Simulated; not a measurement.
## An input for Y2Te3

```yaml
crystal:
  lattice:
    - [0.0, 6.17341378, 13.10007267]
    - [4.37884163, 0.0, 13.10007267]
    - [4.37884163, 6.17341378, 0.0]
  atoms:
    - { symbol: "Y", position: [0.33311128, 0.33311128, 0.16688872] }
    - { symbol: "Y", position: [0.16688872, 0.16688872, 0.33311128] }
    - { symbol: "Y", position: [0.91688872, 0.91688872, 0.08311128] }
    - { symbol: "Y", position: [0.08311128, 0.08311128, 0.91688872] }
    - { symbol: "Y", position: [0.99909544, 0.99909544, 0.50090456] }
    - { symbol: "Y", position: [0.50090456, 0.50090456, 0.99909544] }
    - { symbol: "Y", position: [0.25090456, 0.25090456, 0.74909544] }
    - { symbol: "Y", position: [0.74909544, 0.74909544, 0.25090456] }
    - { symbol: Te, position: [0.00059295, 0.49940705, 0.49940705] }
    - { symbol: Te, position: [0.49940705, 0.00059295, 0.00059295] }
    - { symbol: Te, position: [0.24940705, 0.75059295, 0.75059295] }
    - { symbol: Te, position: [0.75059295, 0.24940705, 0.24940705] }
    - { symbol: Te, position: [0.66554074, 0.16937236, 0.83604956] }
    - { symbol: Te, position: [0.83604956, 0.32903734, 0.66554074] }
    - { symbol: Te, position: [0.32903734, 0.83604956, 0.16937236] }
    - { symbol: Te, position: [0.16937236, 0.66554074, 0.32903734] }
    - { symbol: Te, position: [0.58445926, 0.08062764, 0.41395044] }
    - { symbol: Te, position: [0.41395044, 0.92096266, 0.58445926] }
    - { symbol: Te, position: [0.92096266, 0.41395044, 0.08062764] }
    - { symbol: Te, position: [0.08062764, 0.58445926, 0.92096266] }
kpoints:
  mp_grid: { grid: [4, 4, 4] }
scf:
  occupations: { method: fermi_dirac, width: 0.02 }
hamiltonian:
  xc: pbe
  pseudopotentials: { kind: paw }
output:
  forces: true
  stress: true
  populations: true
  efg: { contact_densities: true }
basis:
  ecutwfc: "58.8 Ry"
```

```sh
dft run input.yaml --threads 1 --pin off --max-ram 3072MiB --backend cpu --events-out ev --progress --plain --runs-dir out
```

Task: What happens when this input is run?

Result: It stops for lack of memory under the cap. The program says:

```
memory limit exceeded: the `scf loop` phase needs 3.88 GiB against the run's memory maximum of 3.00 GiB; largest carriers: wavefunctions 1.64 GiB, eigensolver slots 0.39 GiB, ion tables 0.35 GiB, projector tables 0.32 GiB, unmodelled-tail allowance 0.28 GiB …
```

Against a sound input the change was `basis.ecutwfc`: not typed → 58.8 Ry.

With the sound settings the run converges and gives V_zz (10²¹ V/m²) Y1 -2.02 (η 0.22), Y5 1.77 (η 0.01), Te9 5.18 (η 0.38), Te13 4.35 (η 0.22); a site carries the number of its first atom in the input. Without spin–orbit coupling the gradients at and beside Te can be off by some per cent, at some sites by more.
